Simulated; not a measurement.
A run on Mg₃Si₂H₄O₉

```yaml
crystal:
  lattice:
    - [5.332, 0.0, 0.0]
    - [-2.666, 4.617647453, 0.0]
    - [0.0, 0.0, 7.332]
  atoms:
    - { symbol: Mg, position: [0.3311947652, 0.0, 0.460796466] }
    - { symbol: Mg, position: [0.0, 0.3311947652, 0.460796466] }
    - { symbol: Mg, position: [0.6688052348, 0.6688052348, 0.460796466] }
    - { symbol: Si, position: [0.3333333333, 0.6666666667, 0.0780663235] }
    - { symbol: Si, position: [0.6666666667, 0.3333333333, 0.0780663235] }
    - { symbol: H, position: [0.6493512124, 0.0, 0.7257918029] }
    - { symbol: H, position: [0.0, 0.6493512124, 0.7257918029] }
    - { symbol: H, position: [0.3506487876, 0.3506487876, 0.7257918029] }
    - { symbol: H, position: [0.0, 0.0, 0.1763496165] }
    - { symbol: O, position: [0.3333333333, 0.6666666667, 0.2969716079] }
    - { symbol: O, position: [0.6666666667, 0.3333333333, 0.2969716079] }
    - { symbol: O, position: [0.5131910808, 0.0, 0.9934194793] }
    - { symbol: O, position: [0.0, 0.5131910808, 0.9934194793] }
    - { symbol: O, position: [0.4868089192, 0.4868089192, 0.9934194793] }
    - { symbol: O, position: [0.6646399291, 0.0, 0.5941510333] }
    - { symbol: O, position: [0.0, 0.6646399291, 0.5941510333] }
    - { symbol: O, position: [0.3353600709, 0.3353600709, 0.5941510333] }
    - { symbol: O, position: [0.0, 0.0, 0.3078981762] }
kpoints:
  mp_grid: { grid: [5, 5, 3] }
scf:
  occupations: { method: fermi_dirac, width: 0.02 }
  max_iter: 75
hamiltonian:
  xc: pbe
  pseudopotentials: { kind: nc }
output:
  forces: true
  stress: true
  populations: true
  efg:
    quadrupole_moments_barn: { Mg: 0.1994, H: 0.00285783, O: -0.02558 }
    contact_densities: true
magnetization:
  spin_polarized: true
  spin_orbit: true
```

```sh
dft run input.yaml --threads 1 --pin off --max-ram 2560MiB --backend cpu --events-out ev --progress --plain --runs-dir out
```

Task: What happens when this input is run?

Result: The input was rejected before any iteration. The input holds spin-orbit coupling on scalar files. The program says:

```
Error: 3 input errors — fix all and re-run
  1. inconsistent input (magnetization.spin_orbit, magnetization.noncollinear): true requires noncollinear: true — spin–orbit coupling acts on 2-spinor wavefunctions; set both flags
  2. inconsistent input (magnetization.spin_orbit, hamiltonian.pseudopotentials.kind): true requires a fully-relativistic hamiltonian.pseudopotentials.kind (nc_fr or paw_fr), or kind: all_electron without datasets and paw, which then solves Dirac's equation on LAPW. paw_fr resolves this project's PAW files (source: dft) by j as it reads them
```

Against a sound input the change was `magnetization`: not typed → {spin_polarized: true, spin_orbit: true}; `hamiltonian.pseudopotentials`: {kind: paw} → {kind: nc}; `scf.max_iter`: not typed → 75.

With the sound settings the run converges and gives V_zz (10²¹ V/m²) Mg 0.67 (η 0.83), Si -2.03 (η 0.00), H6 4.25 (η 0.01), H9 4.56 (η 0.00), O10 5.32 (η 0.00), O12 9.28 (η 0.29), among others; a site carries the number of its first atom in the input. These hold for the positions as typed, which a relaxation reached. The entry's hydrogen positions were far off; the other atoms hardly move on relaxation.
